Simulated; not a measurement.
Write the native input for the program that does the following.

```
Task                : relaxation of cell and atoms
Functional          : PBEsol
Dispersion          : D3(BJ)
Potentials or basis : built-in PAW
Cutoff              : 420 eV (not typed: the program's choice for these potentials)
k mesh              : 7 × 7 × 6
Occupations         : fermi-dirac, width 0.05 eV
Spin                : no spin polarisation
```

The system is Ga2O3.

```
Ga O
1.0
     2.58793    1.46547    4.36517
    -2.35919    1.54186    4.21337
     0.18053   -3.38036    4.40910
Ga O
4 6
Cartesian
  0.0309 -0.1426 4.5307
  0.0656 -0.0339 1.8673
  0.2201 -0.1871 8.3629
  0.3181 -0.3293 11.0919
  -0.7770 1.4584 7.5681
  -0.4914 -1.9835 7.6013
  1.9957 -0.0728 7.6518
  1.2031 -1.8266 5.4588
  0.9167 1.4940 5.4508
  -1.4356 -0.2417 5.3545
```

The input as run:

input.yaml

```yaml
crystal:
  lattice:
    - [2.58793443, 1.46547069, 4.365175]
    - [-2.35918559, 1.54185987, 4.21336773]
    - [0.1805294, -3.3803639, 4.40909768]
  atoms:
    - { symbol: Ga, position: [0.32497161, 0.37031145, 0.35198282] }
    - { symbol: Ga, position: [0.14725398, 0.14440322, 0.1397379] }
    - { symbol: Ga, position: [0.64084405, 0.65813649, 0.6333663] }
    - { symbol: Ga, position: [0.84656126, 0.8593385, 0.85637709] }
    - { symbol: O, position: [0.55723111, 0.95958374, 0.24781688] }
    - { symbol: O, position: [0.24925324, 0.55421211, 0.94762607] }
    - { symbol: O, position: [0.95847097, 0.24754537, 0.54997002] }
    - { symbol: O, position: [0.44956687, 0.04089686, 0.75390591] }
    - { symbol: O, position: [0.74628567, 0.43622555, 0.08054474] }
    - { symbol: O, position: [0.07956124, 0.72934671, 0.43867228] }
hamiltonian:
  xc: pbesol
  pseudopotentials: { kind: paw }
  dispersion: d3bj
kpoints:
  mp_grid: { grid: [7, 7, 6] }
scf:
  occupations: { method: fermi_dirac, width: 0.05 }
output:
  forces: true
  stress: true
  eigenvalues: true
relax:
  f_tol: 0.01
  max_steps: 40
  cell: { stress_tol: 0.05 }
```

Potentials or basis: built-in PAW.

Command:

```sh
$ dft run input.yaml --threads 4 --pin off --max-ram 11264MiB --backend cpu --events-out ev --progress --plain --runs-dir out
```

It gave:

```
Relaxed volume                         : 9.57 Å³/atom
Relaxed cell                           : a = 5.304 Å, b = 5.304 Å, c = 5.304 Å, α = 55.99°, β = 55.99°, γ = 55.99°
Space group after relaxing (to 0.05 Å) : R-3c (No. 167)
Energy gained by relaxing              : 227.0 meV/atom
Ionic steps                            : 11
Pressure after relaxing                : 0.0 GPa
Band gap on the k mesh                 : 2.85 eV, indirect (least direct gap 3.11 eV)
```

Caveat: odd divisions of the mesh miss points on the zone boundary, where band edges often lie, so the gap on the mesh can be too wide; the plane-wave basis is chosen anew once the cell has moved, so the energies of steps on either side of that aren't comparable; the pressure holds a Pulay correction of +0.9 GPa for the finite cutoff; the PAW data sets come from PBE, with cores solved anew for the run's functional, which leaves a small shift of forces and pressure.

Wall time 5.5 min on 4 threads of Arm Neoverse V2, on a shared host, peak memory 0.88 GiB.
